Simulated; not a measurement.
Crystal: Te3As2 (Kalgoorlieite).

```
Te As
1.0
     7.17865   -2.00995    0.00000
     7.17865    2.00995    0.00000
    -0.88117    0.00000    9.85970
Te As
6 4
Direct
  0.62560 0.62560 0.96450
  0.37440 0.37440 0.03550
  0.22230 0.22230 0.66100
  0.77770 0.77770 0.33900
  0.97110 0.97110 0.71320
  0.02890 0.02890 0.28680
  0.38670 0.38670 0.55940
  0.61330 0.61330 0.44060
  0.79740 0.79740 0.85920
  0.20260 0.20260 0.14080
```

Base run:

| Item | Value |
| --- | --- |
| Program | unnamed code |
| Functional | PBEsol |
| Potentials or basis | all-electron LAPW, scalar-relativistic |
| Cutoff | 248 eV (chosen from the basis error) |
| Basis error allowed | 0.002 eV/atom |
| k mesh | 7 × 7 × 3 |
| Occupations | fermi-dirac, width 0.05 eV |
| Spin | no spin polarisation |

Its results: band gap on the k mesh 0.43 eV, indirect (least direct gap 0.45 eV); pressure -0.7 GPa; largest force 0.154 eV/Å.

Problem. The run is repeated on the same cell with these changes: functional from PBEsol to r2SCAN. What comes out?

Solution. Band gap on the k mesh 0.56 eV, indirect (least direct gap 0.61 eV); pressure 1.3 GPa; largest force 0.137 eV/Å.

r2SCAN gives the wider gap, since meta-GGAs in the generalised Kohn-Sham scheme recover part of the derivative discontinuity.

Caveats: spin-orbit coupling is left out, which moves the levels of the heavy elements.

Wall time of the runs with 10 atoms in the input: r2SCAN band structure, 65 s on 8 threads of AMD EPYC 7R13 (Zen 3); PBEsol band structure, 83 s on 8 threads of Intel Xeon Platinum 8259CL (Skylake/Cascade Lake). This isn't a like-for-like benchmark. The hosts were shared, so the times are rough. The program was a development build.
